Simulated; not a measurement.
# CrFeO3 single point

Input file of the program:

```yaml
crystal:
  lattice:
    - [2.57352132, 1.48581952, 4.71823731]
    - [-2.57352132, 1.48581952, 4.71823731]
    - [0.0, -2.97164917, 4.71823731]
  atoms:
    - { symbol: Cr, position: [0.35412, 0.35412, 0.35412] }
    - { symbol: Cr, position: [0.64588, 0.64588, 0.64588] }
    - { symbol: Fe, position: [0.14523, 0.14523, 0.14523] }
    - { symbol: Fe, position: [0.85477, 0.85477, 0.85477] }
    - { symbol: O, position: [0.55162, 0.93892, 0.26852] }
    - { symbol: O, position: [0.26852, 0.55162, 0.93892] }
    - { symbol: O, position: [0.93892, 0.26852, 0.55162] }
    - { symbol: O, position: [0.44838, 0.06108, 0.73148] }
    - { symbol: O, position: [0.73148, 0.44838, 0.06108] }
    - { symbol: O, position: [0.06108, 0.73148, 0.44838] }
  symmetry: { tolerance: 0.0003 }
kpoints:
  mp_grid: { grid: [6, 6, 6], shift: [0, 0, 0] }
  band_path:
    path:
      - [0.0, 0.0, 0.0]
      - [-0.5, -0.5, -0.5]
      - [-0.5, -0.23277913, -0.76722087]
      - [-0.23277913, 0.23277913, -0.5]
      - [0.0, 0.0, -0.5]
      - [0.0, 0.0, 0.0]
      - [0.0, 0.36638957, -0.36638957]
      - [-0.36638957, 0.0, -0.63361043]
      - [-0.5, 0.0, -0.5]
      - [0.0, 0.0, 0.0]
    npoints: 6
magnetization:
  spin_polarized: false
scf:
  occupations: { method: fermi_dirac }
  lower_state_search: "off"
  max_iter: 200
hamiltonian:
  pseudopotentials: { kind: paw }
  xc: r2scan
basis:
  ecutwfc: 500
  fft_grid_basis: typed
output:
  forces: true
  stress: true
  eigenvalues: true
  bader: true
  populations: true
  elf: true
  write_potential: true
  volumetric_format: npy
  dos:
    e_range: [-12, 8]
    de: 0.05
    projected: { site_lists: { Cr: [Cr], Fe: [Fe], O: [O] } }
checkpoint:
  read: saved_state
```

Command:

```sh
dft run input.yaml --threads 1 --pin off --max-ram 2560MiB --backend cpu --events-out ev --progress --plain --runs-dir out
```

The run starts from an earlier solution of this cell. 

Parts of the output:

```
SCF iter   1: F=-19144.9450 eV  Δρ=9.84e-3  dr2=1.69e-2  dr2_τ=8.74e-3
SCF iter   2: F=-19144.9582 eV  Δρ=1.42e-3  dr2=1.07e-3  dr2_τ=1.21e-4
SCF iter   3: F=-19144.9584 eV  Δρ=1.04e-3  dr2=5.18e-4  dr2_τ=4.84e-5
SCF iter   4: F=-19144.9586 eV  Δρ=3.33e-4  dr2=1.35e-4  dr2_τ=5.36e-6
SCF iter   5: F=-19144.9587 eV  Δρ=2.09e-4  dr2=3.48e-5  dr2_τ=1.25e-6
SCF iter   6: F=-19144.9589 eV  Δρ=6.39e-5  dr2=1.76e-6  dr2_τ=8.11e-8
SCF iter   7: F=-19144.9589 eV  Δρ=4.03e-5  dr2=1.25e-6  dr2_τ=2.61e-8
SCF iter   8: F=-19144.9589 eV  Δρ=2.80e-5  dr2=9.31e-7  dr2_τ=1.86e-8
SCF iter   9: F=-19144.9589 eV  Δρ=6.04e-6  dr2=3.84e-8  dr2_τ=1.31e-9
Free energy (F): -19144.9589 eV
Harris-Foulkes:  -19144.9589 eV  (|F-HF|=3.49e-8)
Internal energy: -19144.4512 eV  (E = F + TS)
E sigma→0 (E₀):  -19144.7051 eV
Entropy (-TS):   -0.5077 eV (-50.770 meV/atom)
Fermi energy:    10.1811 eV
--- Stress (GPa, compression-positive) ---
      -36.4896       0.0000       0.0000
        0.0000     -36.4896       0.0000
        0.0000       0.0000     -30.6451
  P = ⅓ Tr σ = -34.5414 GPa (-345.414 kbar)
--- Löwdin populations: 10 sites ---
  site symbol       q [e]
     0     Cr     12.7324
     1     Cr     12.7324
     2     Fe     14.9472
     3     Fe     14.9472
     4      O      6.7101
     5      O      6.7101
     6      O      6.7101
     7      O      6.7101
     8      O      6.7101
     9      O      6.7101
  spilling = 0.0040 (of n_electrons = 96.0000)
--- Bader charges: 10 sites ---
  site symbol  charge [e]  shift [e]
     0     Cr      1.9100     0.0015
     1     Cr      1.9100     0.0015
     2     Fe      1.4023     0.0017
     3     Fe      1.4023     0.0017
     4      O     -1.1041     0.0001
     5      O     -1.1041     0.0001
     6      O     -1.1041     0.0001
     7      O     -1.1041     0.0001
     8      O     -1.1041     0.0001
     9      O     -1.1041     0.0001
```

Origin: a database entry at a rescaled volume. Caveats: no spin polarisation, so a magnetic state may lie lower; atoms or cell far from equilibrium.

Run time: the run behind this (10 atoms in its input) took 2.2 min on one thread (processor not recorded). The program was a development build.
